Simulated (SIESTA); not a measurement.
The system is TaC.

```
Ta C
1.0
     0.00000    2.22300    2.22300
     2.22300    0.00000    2.22300
     2.22300    2.22300    0.00000
Ta C
1 1
Direct
  0.00000 0.00000 0.00000
  0.50000 0.50000 0.50000
```

Base run:

| Property | Result |
| --- | --- |
| Program | SIESTA 5.4.2 |
| Functional | PBE |
| Potentials or basis | PseudoDojo 0.4 standard (PBE files) |
| Basis | DZP (energy shift 0.003 Ry; two zetas on semicore shells) |
| Grid cutoff | 800 Ry |
| Energy shift | 0.003 Ry |
| k mesh | 10 × 10 × 10 |
| Occupations | fermi-dirac, width 0.05 eV |
| Spin | no spin polarisation |
| Hubbard terms | Ta d U = 2 eV |

Its results: band gap on the k mesh none (metal or under the smearing width); pressure 10.9 GPa.

**Question.** The run is repeated on the same cell with these changes: hubbard terms from Ta d U = 2 eV to Ta d U = 6 eV. What comes out?

**Answer.** Band gap on the k mesh none (metal or under the smearing width); pressure 12.7 GPa.

Caveats: short orbitals over semicore shells can move pressures by several GPa; the basis of atomic orbitals isn't converged, which shifts pressures, moduli and gaps; U without spin polarisation on a metal has little footing; the U is typed as a test and isn't derived for this compound.

Cost: of two timed runs behind this (inputs of 2 atoms), the shorter took 6.7 min of wall time and the longer 8.6 min, on one thread of Arm Neoverse V1. Launch command: `siesta TaC.fdf > TaC.out 2>&1`. The hosts were shared with other jobs.
